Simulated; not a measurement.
# SrY2S4 — ³³S NMR of the central transition

Cell: a Materials Project structure (computed, not necessarily an observed phase), taken as it stands.

```cif
data_SrY2S4
_symmetry_space_group_name_H-M 'I-42d'
_symmetry_Int_Tables_number 122
_cell_length_a 8.5481
_cell_length_b 8.5481
_cell_length_c 8.5261
_cell_angle_alpha 90.000
_cell_angle_beta 90.000
_cell_angle_gamma 90.000
loop_
_atom_site_label
_atom_site_type_symbol
_atom_site_symmetry_multiplicity
_atom_site_Wyckoff_symbol
_atom_site_fract_x
_atom_site_fract_y
_atom_site_fract_z
Sr Sr 4 b 0.5000 0.0000 0.2500
Y Y 8 d 0.1202 0.2500 0.1250
S S 16 e 0.0725 0.1735 0.8156
```

One atom of each set is listed; the run and its k-mesh use a cell of 14 atoms with edges of 7.40, 7.40, 7.40 Å.

Method: Kohn–Sham DFT, r2SCAN, plane waves and PAW, scalar-relativistic, 500 eV cutoff, Γ-centred 5×5×5 k-points, Fermi–Dirac smearing 0.02 eV.

³³S has I = 3/2 and Q = -69.40 mb (Pyykkö 2018); at 21.1 T its Larmor frequency is ν₀ = 69.0 MHz. Only the quadrupole interaction is simulated: positions count from each site's isotropic chemical shift, and J coupling is left out, as are shift anisotropy and dipolar coupling, which fast spinning averages.

(1) Simulate the second-order pattern (fast magic-angle spinning, Gaussian broadening 0.4 kHz) of site S (4 Y at 2.75–3.16 Å, 2 Sr at 2.91–3.13 Å).

Answers

(1) The calculation gives C_Q = -4.03 MHz and η = 0.65, so ν_Q = 2.02 MHz and the centre of gravity lies at -97.3 ppm (-6.72 kHz).

(offset (kHz), height): (-16.64, 0), (-16.20, 0), (-15.75, 4), (-15.31, 8), (-14.86, 8), (-14.41, 8), (-13.97, 9), (-13.52, 12), (-13.08, 22), (-12.63, 24), (-12.19, 25), (-11.74, 26), (-11.29, 27), (-10.85, 29), (-10.40, 31), (-9.96, 33), (-9.51, 36), (-9.06, 43), (-8.62, 86), (-8.17, 100), (-7.73, 77), (-7.28, 71), (-6.84, 70), (-6.39, 74), (-5.94, 87), (-5.50, 86), (-5.05, 67), (-4.61, 58), (-4.16, 52), (-3.72, 48), (-3.27, 45), (-2.82, 42), (-2.38, 40), (-1.93, 38), (-1.49, 36), (-1.04, 35), (-0.60, 31), (-0.15, 10), (0.30, 0), (0.74, 0)

Without spin–orbit coupling (the program notes it for Sr and Y) the gradients can shift by some per cent, and by up to a factor of two, as the program warns.

Run time: the run behind this (14 atoms in its input) needed 99 s on one thread of Intel Xeon Platinum 8259CL (Skylake/Cascade Lake). Launch command: `dft run input.yaml --threads 1 --pin off --max-ram 2560MiB --backend cpu --events-out ev --progress --plain --runs-dir out`. The host was shared, so the time is rough. The program was a development build.
